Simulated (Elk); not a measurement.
# NaH (Pm-3m) in Elk: Born charges with LDA

Aim: the Born charges of NaH with LDA.

Program: Elk 11.2.3 (patched build). These are calculated values, not measurements. Logs are shortened: lines on timing, memory, paths and dates and some standing lists are left out, and cuts for length are marked.

### Step 1. The structure

The structure is cubic, space group Pm-3m (No. 221). Conventional cell: a = 2.955 Å, b = 2.955 Å, c = 2.955 Å, α = 90.00°, β = 90.00°, γ = 90.00°. Na (site symmetry m-3m) is surrounded by 8 H at 2.56 Å. Around H (site symmetry m-3m) lie 8 Na at 2.56 Å.

The cell comes from a database or a generator and needn't be the stable form of this composition.

### Step 2. Born charges, LDA

File elk.in:

```
tasks
  208

xctype
  3

rgkmax
  7.0

gmaxvr
  12.0

lmaxo
  7

nempty
  8

epspot
  1e-06

epsengy
  1e-05

maxscl
  120

stype
  3

swidth
  0.001837466

nkspolar
  4

lmaxi
  2

sppath
  './'

avec
  5.58437502431 0.00000000000 0.00000000000
  0.00000000000 5.58437502431 0.00000000000
  0.00000000000 0.00000000000 5.58437502431

atoms
  2
  'Na.in'
  1
  0.0000000000 0.0000000000 0.0000000000   0.000 0.000 0.000
  'H.in'
  1
  0.5000000000 0.5000000000 0.5000000000   0.000 0.000 0.000

ngridk
  4 4 4
```

File Na.in:

```
 'Na'                                       : spsymb
 'sodium'                                   : spname
  -11.0000                                  : spzn
   41907.78703                              : spmass
  0.603023E-06    2.2000    58.8298    400    : rminsp, rmt, rmaxsp, nrmt
   5                                        : nstsp
   1   0   1   2.00000  T                   : nsp, lsp, ksp, occsp, spcore
   2   0   1   2.00000  F
   2   1   1   2.00000  F
   2   1   2   4.00000  F
   3   0   1   1.00000  F
   1                                        : apword
    0.1500   0  F                           : apwe0, apwdm, apwve
   0                                        : nlx
  5    : nlorb
   0   2                                    : lorbl, lorbord
    0.1500   0  F                           : lorbe0, lorbdm, lorbve
    0.1500   1  F
   1   2                                    : lorbl, lorbord
    0.1500   0  F                           : lorbe0, lorbdm, lorbve
    0.1500   1  F
   0   2                                    : lorbl, lorbord
    0.1500   0  F                           : lorbe0, lorbdm, lorbve
   -2.0701   0  T
   1   2                                    : lorbl, lorbord
    0.1500   0  F                           : lorbe0, lorbdm, lorbve
   -1.0571   0  T
   2   2
    0.3000   0  F
    0.3000   1  F
```

File H.in:

```
 'H'                                        : spsymb
 'hydrogen'                                 : spname
  -1.00000                                  : spzn
   1837.362221                              : spmass
  0.200000E-05    1.4000    39.2132    200    : rminsp, rmt, rmaxsp, nrmt
   1                                        : nstsp
   1   0   1   1.00000  F                   : nsp, lsp, ksp, occsp, spcore
   1                                        : apword
    0.1500   0  F                           : apwe0, apwdm, apwve
   0                                        : nlx
   2                                        : nlorb
   0   2                                    : lorbl, lorbord
    0.1500   0  F                           : lorbe0, lorbdm, lorbve
    0.1500   1  F
   1   2                                    : lorbl, lorbord
    0.1500   0  F                           : lorbe0, lorbdm, lorbve
    0.1500   1  F
```

Potentials or basis: APW+lo light.

Command:

```sh
> OMP_NUM_THREADS=2 elk
```

standard output:

```text
┌─────────────────────────────────┐
│ Elk code version 11.2.3 started │
└─────────────────────────────────┘

┌────────────────────┐
│ Current task : 208 │
└────────────────────┘
Info(bornechg): working on BEC_S01_A001_P1.OUT
Info(bornechg): working on BEC_S02_A001_P1.OUT
Info(bornechg): working on BEC_S01_A001_P2.OUT
Info(bornechg): working on BEC_S02_A001_P2.OUT
Info(bornechg): working on BEC_S01_A001_P3.OUT
Info(bornechg): working on BEC_S02_A001_P3.OUT
Info(bectask): nothing more to do

┌──────────────────┐
│ Elk code stopped │
└──────────────────┘
```

stdout:

```text
┌─────────────────────────────────┐
│ Elk code version 11.2.3 started │
└─────────────────────────────────┘

┌────────────────────┐
│ Current task : 208 │
└────────────────────┘
Info(bornechg): working on BEC_S01_A001_P1.OUT
Info(bornechg): working on BEC_S02_A001_P1.OUT
Info(bornechg): working on BEC_S01_A001_P2.OUT
Info(bornechg): working on BEC_S02_A001_P2.OUT
Info(bornechg): working on BEC_S01_A001_P3.OUT
Info(bornechg): working on BEC_S02_A001_P3.OUT
Info(bectask): nothing more to do

┌──────────────────┐
│ Elk code stopped │
└──────────────────┘
```

BEC_S01_A001_P1.OUT:

```text
-1.025538920     : ip =    1
 -0.3466400017E-05 : ip =    2
  0.4177557273E-06 : ip =    3
```

Wall time 2.3 min (2 threads of Arm Neoverse V1, shared host); peak memory 0.06 GiB.

What came out:

* Born charges (mean of the diagonal): Na +1.03; H -1.03 e

Born effective charge tensors (e):
atom 1, Na
```
1.03 0.00 0.00
0.00 1.03 0.00
0.00 0.00 1.03
```
atom 2, H
```
-1.03  0.00  0.00
 0.00 -1.03  0.00
 0.00  0.00 -1.03
```

Caveat: the k mesh is coarse (spacing up to 0.53 Å⁻¹), so the values aren't converged; the basis is light, so values aren't converged.
